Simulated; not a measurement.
Set up this calculation, as the native input.

* Task: single point
* Functional: PBE
* Potentials or basis: built-in PAW
* Cutoff: 420 eV (not typed: the program's choice for these potentials)
* k mesh: 8 × 8 × 8
* Occupations: fermi-dirac, width 0.05 eV
* Spin: no spin polarisation

HfPd:

```
Hf Pd
1.0
     3.30558    0.00000    0.00000
     0.00000    3.30558    0.00000
     0.00000    0.00000    3.30558
Hf Pd
1 1
Direct
  0.00000 0.00000 0.00000
  0.50000 0.50000 0.50000
```

The cell comes from a database or a generator and needn't be the stable form of this composition.

These files were run (other wordings do the same):

input.yaml

```yaml
crystal:
  lattice:
    - [3.30558441, 0.0, 0.0]
    - [0.0, 3.30558441, 0.0]
    - [0.0, 0.0, 3.30558441]
  atoms:
    - { symbol: Hf, position: [0.0, 0.0, 0.0] }
    - { symbol: Pd, position: [0.5, 0.5, 0.5] }
hamiltonian:
  xc: pbe
  pseudopotentials: { kind: paw }
kpoints:
  mp_grid: { grid: [8, 8, 8] }
scf:
  occupations: { method: fermi_dirac, width: 0.05 }
output:
  forces: true
  stress: true
  eigenvalues: true
  write_density: true
  write_potential: true
  elf: true
  volumetric_format: npy
```

Potentials or basis: built-in PAW.

Run with:

```sh
$ dft run input.yaml --threads 2 --pin off --max-ram 5120MiB --backend cpu --events-out ev --progress --plain --runs-dir out
```

It gave:

| Item | Value |
| --- | --- |
| Pressure | 3.9 GPa |
| Band gap on the k mesh | none (metal or under the smearing width) |

Wall time 1.3 s on 2 threads of Arm Neoverse V1, with other jobs on the host, peak memory 0.33 GiB.
